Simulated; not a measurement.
A plane-wave DFT run (scalar-relativistic PAW potentials unless the input names others): input and command.

```yaml
crystal:
  lattice:
    - [-1.7109576, 1.7109576, 1.5208512]
    - [1.7109576, -1.7109576, 1.5208512]
    - [1.7109576, 1.7109576, -1.5208512]
  atoms:
    - { symbol: Pt, position: [0.0, 0.0, 0.0] }
basis:
  ecutwfc: "400 K"
kpoints:
  mp_grid: { grid: [22, 22, 22] }
hamiltonian:
  xc: pbe
scf:
  occupations: { method: gaussian, width: 0.15 }
  max_iter: 75
output:
  forces: true
  eigenvalues: true
  stress: true
```

```bash
dft run input.yaml --threads 1 --pin off --max-ram 2560MiB --backend cpu --events-out ev --progress --plain --runs-dir out
```

**Question.** Will this input run?

**Answer.** The program refuses it, because of a cutoff in the wrong unit (basis.ecutwfc: 420 → "400 K"). With the sound run's settings it is accepted.

Abridged log:
```
Error: inconsistent input (basis.ecutwfc, kpoints): the smallest per-k basis holds n_pw = 0 plane waves (k-point 1, counted from 0 among those solved) but the deck needs at least 10 band(s) per channel, and no run solves more bands than the smallest per-k basis has plane waves; raise basis.ecutwfc until the smallest per-k basis, which caps the automatic band count, holds at least 10 plane waves
```